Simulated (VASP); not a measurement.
Crystal: ScB2.

```xyz
3
Lattice="3.1500 0.0000 0.0000 -1.5750 2.7280 0.0000 0.0000 0.0000 3.5200" Properties=species:S:1:pos:R:3 pbc="T T T"
Sc    0.0000    0.0000    0.0000
B     0.0000    1.8187    1.7600
B     1.5750    0.9093    1.7600
```

- Program: VASP 6.6.1
- Task: relaxation of cell and atoms
- Functional: PBEsol
- Potentials or basis: VASP PAW PBE potentials, release 64 (Sc_sv, B)
- Cutoff: 600 eV
- k mesh: 15 × 15 × 10
- Occupations: methfessel-paxton, width 0.1 eV
- Spin: no spin polarisation

At the start: pressure -4.3 GPa; volume 10.08 Å³/atom.

Question: Where does the relaxation end?

Answer: Over 5 steps the energy falls by 3.1 meV/atom and the volume is 9.85 Å³/atom (-2.3 %); space group P6/mmm (No. 191, to 0.05 Å).

Step by step:
| step | energy change (eV) | largest force (eV/Å) | pressure (GPa) | volume (Å³) |
| --- | --- | --- | --- | --- |
| 1 | 0.0000 | 0.0000 | -4.34 | 30.25 |
| 2 | -0.0035 | 0.0000 | 3.63 | 29.07 |
| 3 | -0.0092 | 0.0000 | -0.01 | 29.58 |
| 4 | -0.0092 | 0.0000 | 0.07 | 29.57 |
| 5 | -0.0093 | 0.0000 | 0.10 | 29.56 |

Final structure:
```
Sc B
1.0
     3.12807    0.00000    0.00000
    -1.56404    2.70899    0.00000
     0.00000    0.00000    3.48811
Sc B
1 2
Direct
  0.00000 0.00000 0.00000
  0.33333 0.66667 0.50000
  0.66667 0.33333 0.50000
```

Caveat: the PAW data sets were made with another functional, which shifts forces and pressure a little.

Time and hardware: the PBEsol cell relaxation behind this (3 atoms in its input) took 2.2 min of wall time on one MPI rank of Intel Xeon Platinum 8488C (Sapphire Rapids). Launch command: `mpirun -np 1 vasp_std > vasp.out`. The host was shared with other jobs.
